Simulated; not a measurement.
YbSe:

```
Yb Se
1.0
     0.00000    2.93350    2.93350
     2.93350    0.00000    2.93350
     2.93350    2.93350    0.00000
Yb Se
1 1
Cartesian
  0.0000 0.0000 0.0000
  2.9335 2.9335 2.9335
```

Base run:

| Item | Value |
| --- | --- |
| Program | unnamed code |
| Functional | PBEsol |
| Potentials or basis | all-electron LAPW, scalar-relativistic |
| Cutoff | 248 eV |
| Density cutoff | 991 eV |
| Basis error allowed | 0.001 eV/atom |
| k mesh | 8 × 8 × 8 |
| Occupations | fermi-dirac, width 0.05 eV |
| Spin | collinear spin, ferromagnetic start |
| Starting moments | [1.0, 0.0] μB |
| Hubbard terms | Yb f U = 2 eV |

Its results: pressure -2.2 GPa; net moment 0.00 μB per cell.

Problem. The run is repeated on the same cell with these changes: hubbard terms from Yb f U = 2 eV to none. What comes out?

Solution. Pressure -3.5 GPa; net moment 0.00 μB per cell.

Caveats: an open f shell can end in a state above the lowest; the magnetic state may not be the lowest (some runs); U is the effective U less J, on atomic orbitals that reach past the spheres (some runs).

Not every run made on this cell is shown here.

Cost: of two timed runs behind this (inputs of 2 atoms), the shorter took 39 s of wall time and the longer 2.4 min, on 2 threads of AMD EPYC 7R43 (Zen 3) or Arm Neoverse V1. For example: PBEsol band structure, 39 s. The hosts were shared, so the times are rough. The program was a development build.
